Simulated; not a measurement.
**Al$_{3}$Ni$_{5}$: dependence on the set of potentials**

Method: DFT PBE, scalar-relativistic, plane waves. The atoms stay where they are, in a cell that isn't relaxed at these levels; pressure is positive in compression.

```yaml
crystal:
  lattice:
    - [3.27785, -3.70047, 0.00000]
    - [3.27785, 3.70047, 0.00000]
    - [0.00000, 0.00000, 3.72527]
  atoms:
    - { symbol: Al, position: [0.50000, 0.50000, 0.00000] }
    - { symbol: Al, position: [0.77874, 0.22126, 0.50000] }
    - { symbol: Al, position: [0.22126, 0.77874, 0.50000] }
    - { symbol: Ni, position: [0.00000, 0.00000, 0.00000] }
    - { symbol: Ni, position: [0.00000, 0.50000, 0.00000] }
    - { symbol: Ni, position: [0.50000, 0.00000, 0.00000] }
    - { symbol: Ni, position: [0.27589, 0.27589, 0.50000] }
    - { symbol: Ni, position: [0.72411, 0.72411, 0.50000] }
```

* Γ-centred k-mesh: 8×8×10
* occupation rule: Gaussian smearing, 0.1 eV
* spin treatment: unpolarised

```json
{"set of potentials": "PAW (default set)", "cutoff (eV)": "420", "gap on mesh (eV)": "metal", "P (GPa)": "6.9", "largest force (eV/Å)": "0.042"}
{"set of potentials": "PAW (harder set)", "cutoff (eV)": "920", "gap on mesh (eV)": "metal", "P (GPa)": "6.8", "largest force (eV/Å)": "0.041"}
{"set of potentials": "norm-conserving potentials", "cutoff (eV)": "1400", "gap on mesh (eV)": "metal", "P (GPa)": "6.9", "largest force (eV/Å)": "0.044"}
```

Cost: 3 timed runs behind this (PBE single point; inputs of 8 atoms) needed 48 s to 3.6 min of wall time each, on 2 threads of Arm Neoverse N1 or Intel Xeon at 2.5 GHz (Skylake/Cascade Lake). Launch command: `dft run input.yaml --threads 2 --pin off --max-ram 5120MiB --backend cpu --events-out ev --progress --plain --runs-dir out`. The hosts were shared, and the program was a development build.
